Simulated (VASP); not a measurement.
**SiO2 under changes of volume**

One of the cells (7.669 Å³/atom); the others are scaled copies at fixed shape and fractional positions:

```xyz
6
Lattice="4.1544 0.0000 0.0000 0.0000 4.1544 0.0000 0.0000 0.0000 2.6661" Properties=species:S:1:pos:R:3 pbc="T T T"
Si    0.0000    0.0000    0.0000
Si    2.0772    2.0772    1.3330
O     3.3458    0.8086    1.3330
O     1.2686    1.2686    0.0000
O     0.8086    3.3458    1.3330
O     2.8858    2.8858    0.0000
```

The cell comes from a database or a generator and needn't be the stable form of this composition.

```yaml
Program: VASP 6.6.1
Functional: LDA
Potentials_or_basis: VASP PAW LDA potentials, release 64 (Si, O)
Cutoff: 520 eV
k_mesh: 6 × 6 × 8
Occupations: gaussian, width 0.02 eV
Spin: no spin polarisation
```

```csv
volume (Å³/atom),energy over the lowest point (meV/atom),pressure (GPa),gap on the mesh (eV),largest force (eV/Å)
7.362,?,?,?,?
7.516,4.11,7.5,6.15,0.126
7.669,0.00,0.4,5.78,0.006
7.822,2.37,-6.0,5.42,0.129
7.976,10.62,-11.8,5.07,0.244
```

Problem. What does the run at 7.362 Å³/atom give?

Solution. Energy over the lowest point 15.44 meV/atom; pressure 15.4 GPa; gap on the mesh 6.54 eV; largest force 0.267 eV/Å.

Worked out: A Birch-Murnaghan fit of order 2 (a polynomial in V^(-2/3)) to the other rows has its minimum at 7.69 Å³/atom with B0 = V·E''(V) = 335 GPa at fixed shape and positions, which overstates the stiffness. It gives 15.43 meV/atom at 7.362 Å³/atom, against the run's 15.44, and -dE/dV = 15.8 GPa, against 15.4. A straight line through the other rows of the gap, of slope -18.2 eV per unit of ln V (its deformation potential), extrapolates to 6.52 eV, against the run's 6.54.

Energies are extrapolated to zero smearing.

A mesh can miss the band edges.

Timing: 5 timed runs behind this (LDA equation of state; inputs of 6 atoms) took 6.4 to 7.9 s of wall time each (median 6.7 s), on 2 MPI ranks of Intel Xeon Platinum 8559C (Emerald Rapids). Launch command: `mpirun -np 2 vasp_std > vasp.out`. The hosts were shared with other jobs.
